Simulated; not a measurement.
Theory: DFT PBE, scalar-relativistic, plane waves, PAW. All cells share a 420 eV cutoff and Γ-centred k meshes spaced at most about 0.3 Å⁻¹ (about 0.25 or finer for metals, 2π included). No spin polarisation.

Temperature and zero-point effects are left out.

Compare these two cells of Sc2Al, each relaxed at this level.

A.

```xyz
3
Lattice="-1.5847 1.5847 6.3647 1.5847 -1.5847 6.3647 1.5847 1.5847 -6.3647" Properties=species:S:1:pos:R:3 pbc="T T T"
Sc    0.0000    0.0000    8.3299
Sc    0.0000    0.0000    4.3996
Al    0.0000    0.0000    0.0000
```

B.

```xyz
6
Lattice="4.8987 0.0000 0.0000 -2.4493 4.2424 0.0000 0.0000 0.0000 6.1598" Properties=species:S:1:pos:R:3 pbc="T T T"
Sc    0.0000    0.0000    0.0000
Sc    0.0000    0.0000    3.0799
Sc    0.0000    2.8282    4.6198
Sc    2.4493    1.4141    1.5399
Al    0.0000    2.8282    1.5399
Al    2.4493    1.4141    4.6198
```

**Question.** Which would you expect to be lower, and how large is the difference?

**Answer.** B is lower, by 43 meV/atom. A has Sc and Al ordered on fcc sites, space group I4/mmm (No. 139), 21.3 Å³/atom and no gap on its mesh; B has the Ni2In type, space group P6_3/mmc (No. 194), 21.3 Å³/atom and no gap. Counting all near atoms (those within 1.25 times the shortest distance at each site; a slash parts the counts of unlike sites), A has Sc 12, Al 12 and B has Sc 11/14, Al 11. In A, Sc is surrounded by 4 Al at 2.98 Å and 8 Sc at 3.17–3.31 Å; Al is surrounded by 8 Sc at 2.98 Å and 4 Al at 3.17 Å. In B, Sc on a site of symmetry -3m has 8 Sc at 3.08–3.22 Å and 6 Al at 3.22 Å; Sc on a site of symmetry -6m2 has 3 Al at 2.83 Å, 2 Al at 3.08 Å and 6 Sc at 3.22 Å; Al has 3 Sc at 2.83 Å and 8 Sc at 3.08–3.22 Å. Origin: A, invented; B, reached from a Materials Project cell. Shaken at random and relaxed again, A came back. Checks on A: no imaginary mode at Γ (other wave vectors untested).
